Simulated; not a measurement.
# CuAgO2 under changes of volume

One of the cells (12.881 Å³/atom); the others are scaled copies at fixed shape and fractional positions:

```
Ag Cu O
1.0
     3.28572   -1.41547    0.00000
     3.28572    1.41547    0.00000
    -2.37374    0.00000    5.53937
Ag Cu O
1 1 2
Direct
  0.00000 0.00000 0.00000
  0.50000 0.50000 0.50000
  0.12455 0.12455 0.71623
  0.87545 0.87545 0.28377
```

The cell comes from a database or a generator and needn't be the stable form of this composition.

| Quantity | Value |
| --- | --- |
| Program | unnamed code |
| Functional | PBE |
| Potentials or basis | built-in PAW |
| Cutoff | 420 eV (not typed: the program's choice for these potentials) |
| k mesh | 10 × 10 × 5 |
| Occupations | fermi-dirac, width 0.05 eV |
| Spin | no spin polarisation |

```tsv
volume (Å³/atom)	energy over the lowest point (meV/atom)	pressure (GPa)	largest force (eV/Å)
12.108	18.30	8.5	0.499
12.366	7.35	5.2	0.318
12.624	1.43	2.2	0.162
12.881	0.00	-0.4	0.097
13.139	2.56	-2.7	0.196
13.397	?	?	?
13.654	17.91	-6.6	0.443
```

Task: What does the run at 13.397 Å³/atom give?

Result: Energy over the lowest point 8.67 meV/atom; pressure -4.8 GPa; largest force 0.322 eV/Å.

Worked out: A Birch-Murnaghan fit of order 3 (a polynomial in V^(-2/3)) to the other rows has its minimum at 12.84 Å³/atom with B0 = V·E''(V) = 126 GPa and B' = 4.8 at fixed shape and positions, which overstates the stiffness. It gives 8.67 meV/atom at 13.397 Å³/atom, against the run's 8.67, and -dE/dV = -4.8 GPa, against -4.8.

Energies are extrapolated to zero smearing.

Caveats: the run has no spin polarisation.

Run times: 7 timed runs behind this (PBE single point; inputs of 4 atoms) took 5.1 to 6.9 s of wall time each (median 5.5 s), on 2 threads of Arm Neoverse V1. Launch command: `dft run input.yaml --threads 2 --pin off --max-ram 5120MiB --backend cpu --events-out ev --progress --plain --runs-dir out`. The hosts were shared, and the program was a development build.
